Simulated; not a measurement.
Crystal: TlBr.

```
CELL_PARAMETERS angstrom
3.98000 0.00000 0.00000
0.00000 3.98000 0.00000
0.00000 0.00000 3.98000
ATOMIC_POSITIONS crystal
Tl 0.00000 0.00000 0.00000
Br 0.50000 0.50000 0.50000
```

* Program: an electronic-structure code
* Task: relaxation of cell and atoms
* Functional: PBE
* Potentials or basis: all-electron LAPW, scalar-relativistic
* Basis error allowed: 0.001 eV/atom
* k mesh: 5 × 5 × 5
* Occupations: fermi-dirac, width 0.05 eV
* Spin: no spin polarisation

At the start: volume 31.52 Å³/atom.

Problem. How do energy, volume and symmetry change on relaxing?

Solution. Over 4 steps the energy falls by 6.3 meV/atom and the volume is 33.19 Å³/atom (+5.3 %); space group Pm-3m (No. 221, to 0.05 Å).

Step by step:
| step | energy change (eV) | largest force (eV/Å) | volume (Å³) |
| --- | --- | --- | --- |
| 1 | 0.0000 | 0.0000 | 63.04 |
| 2 | -0.0102 | 0.0000 | 64.95 |
| 3 | -0.0126 | 0.0000 | 66.38 |
| 4 | -0.0126 | 0.0000 | 66.38 |

Final structure:
```
Tl Br
1.0
     4.04903    0.00000    0.00000
     0.00000    4.04903    0.00000
     0.00000    0.00000    4.04903
Tl Br
1 1
Direct
  0.00000 0.00000 0.00000
  0.50000 0.50000 0.50000
```

Cost: the PBE cell relaxation behind this (2 atoms in its input) took 13 s on one thread of Intel Xeon Platinum 8175M (Skylake/Cascade Lake), with a peak memory of 0.31 GiB. The command was `dft run input.yaml --threads 1 --pin off --max-ram 3072MiB --backend cpu --events-out ev --progress --plain --runs-dir out`. The host was shared, and the program was a development build.
